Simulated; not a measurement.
A relaxation computed with an electronic-structure code, from input to last step.

```yaml
crystal:
  lattice:
    - [5.4706901202, 0.0, 0.0]
    - [0.0, 5.4706901202, 0.0]
    - [0.0, 0.0, 3.3331242746]
  atoms:
    - { symbol: Zr, position: [0.2965720819, 0.2965720819, 0.0] }
    - { symbol: Zr, position: [0.7034279181, 0.7034279181, 0.0] }
    - { symbol: Zr, position: [0.7965720819, 0.2034279181, 0.5] }
    - { symbol: Zr, position: [0.2034279181, 0.7965720819, 0.5] }
    - { symbol: "N", position: [0.0, 0.0, 0.0] }
    - { symbol: "N", position: [0.5, 0.5, 0.5] }
basis:
  ecutwfc: 500
kpoints:
  mp_grid: { grid: [8, 8, 10] }
hamiltonian:
  xc: r2scan
scf:
  occupations: { method: gaussian, width: 0.1 }
output:
  forces: true
  stress: true
  eigenvalues: true
relax:
  adjacent_minimum: "off"
  f_tol: 0.01
  max_steps: 30
  cell: { stress_tol: 0.1, fix: [volume] }
```

```bash
dft run input.yaml --threads 1 --pin off --max-ram 2560MiB --backend cpu --events-out ev --progress --plain --runs-dir out
```

Method: DFT r2SCAN, scalar-relativistic, plane waves, PAW.

The volume is held at 1.03 times that of the relaxed cell.

Of 5 frames 4 are shown, positions in Å and forces in eV/Å; the SCF threshold varies from step to step. Steps run on the plane waves of an earlier cell, with a Pulay correction in the pressure. The basis is chosen afresh for the last frame, the zero of the energies, and at times for earlier ones too; energy and pressure step there, also at an unchanged geometry.

```xyz
6
Lattice="5.4707 0.0000 0.0000 0.0000 5.4707 0.0000 0.0000 0.0000 3.3331" Properties=species:S:1:pos:R:3:forces:R:3 pbc="T T T" step=1 free_energy_over_end_meV_per_atom=0.14 pressure_GPa=-5.19
Zr    1.6225    1.6225    0.0000    0.0433    0.0433    0.0000
Zr    3.8482    3.8482    0.0000   -0.0433   -0.0433    0.0000
Zr    4.3578    1.1129    1.6666    0.0433   -0.0433    0.0000
Zr    1.1129    4.3578    1.6666   -0.0433    0.0433    0.0000
N     0.0000    0.0000    0.0000    0.0000    0.0000    0.0000
N     2.7353    2.7353    1.6666    0.0000    0.0000    0.0000
6
Lattice="5.4711 0.0000 0.0000 0.0000 5.4711 0.0000 0.0000 0.0000 3.3326" Properties=species:S:1:pos:R:3:forces:R:3 pbc="T T T" step=2 free_energy_over_end_meV_per_atom=0.03 pressure_GPa=-5.12
Zr    1.6260    1.6260    0.0000    0.0029    0.0029    0.0000
Zr    3.8451    3.8451    0.0000   -0.0029   -0.0029    0.0000
Zr    4.3616    1.1096    1.6663    0.0029   -0.0029    0.0000
Zr    1.1096    4.3616    1.6663   -0.0029    0.0029    0.0000
N     0.0000    0.0000    0.0000    0.0000    0.0000    0.0000
N     2.7356    2.7356    1.6663    0.0000    0.0000    0.0000
6
Lattice="5.4770 0.0000 0.0000 0.0000 5.4770 0.0000 0.0000 0.0000 3.3255" Properties=species:S:1:pos:R:3:forces:R:3 pbc="T T T" step=3 free_energy_over_end_meV_per_atom=0.02 pressure_GPa=-5.08
Zr    1.6285    1.6285    0.0000    0.0010    0.0010    0.0000
Zr    3.8484    3.8484    0.0000   -0.0010   -0.0010    0.0000
Zr    4.3670    1.1099    1.6628    0.0010   -0.0010    0.0000
Zr    1.1099    4.3670    1.6628   -0.0010    0.0010    0.0000
N     0.0000    0.0000    0.0000    0.0000    0.0000    0.0000
N     2.7385    2.7385    1.6628    0.0000    0.0000    0.0000
6
Lattice="5.4745 0.0000 0.0000 0.0000 5.4745 0.0000 0.0000 0.0000 3.3285" Properties=species:S:1:pos:R:3:forces:R:3 pbc="T T T" step=5 free_energy_over_end_meV_per_atom=0.00 pressure_GPa=-5.09
Zr    1.6276    1.6276    0.0000    0.0000    0.0000    0.0000
Zr    3.8469    3.8469    0.0000    0.0000    0.0000    0.0000
Zr    4.3649    1.1096    1.6643    0.0000    0.0000    0.0000
Zr    1.1096    4.3649    1.6643    0.0000    0.0000    0.0000
N     0.0000    0.0000    0.0000    0.0000    0.0000    0.0000
N     2.7372    2.7372    1.6643    0.0000    0.0000    0.0000
```

The run took 2.7 min on 1 thread of Intel(R) Xeon(R) Platinum 8375C CPU @ 2.90GHz (Ice Lake), on a shared host, peak memory 0.75 GiB.